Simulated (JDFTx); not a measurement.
# NaH: equation of state with LDA

NaH:

```
Na H
1.0
     0.00000    2.44000    2.44000
     2.44000    0.00000    2.44000
     2.44000    2.44000    0.00000
Na H
1 1
Direct
  0.00000 0.00000 0.00000
  0.50000 0.50000 0.50000
```

```
Program                                 : JDFTx 1.7.0 (patched build)
Task                                    : equation of state
Functional                              : LDA
Potentials or basis                     : PseudoDojo-SR-LDA-0.4.1-standard with smoothed tails
Cutoff                                  : 1197 eV
Density cutoff                          : 9578 eV
k mesh                                  : 9 × 9 × 9
Occupations                             : fermi-dirac, width 0.05 eV
Spin                                    : no spin polarisation
Local potential set to -Z/r beyond      : 6 bohr
Bands                                   : 10
Density cutoff over wavefunction cutoff : 8
Max SCF steps                           : 100
SCF threshold on the energy             : 1e-09 Ha
Solver of the electrons                 : scf
```

* Equilibrium volume: 12.91 Å³/atom (rough: see the caveat)
* Bulk modulus: 27 GPa (rough)

Energy against volume, from the lowest point:
```
volume (Å³/atom)  energy (meV/atom)
          13.655               0.00
          13.946               2.92
          14.236               6.60
          14.527              10.97
          14.817              15.96
          15.108              21.51
          15.398              27.56
```

Caveat: the minimum lies near or beyond the end of the volumes run.
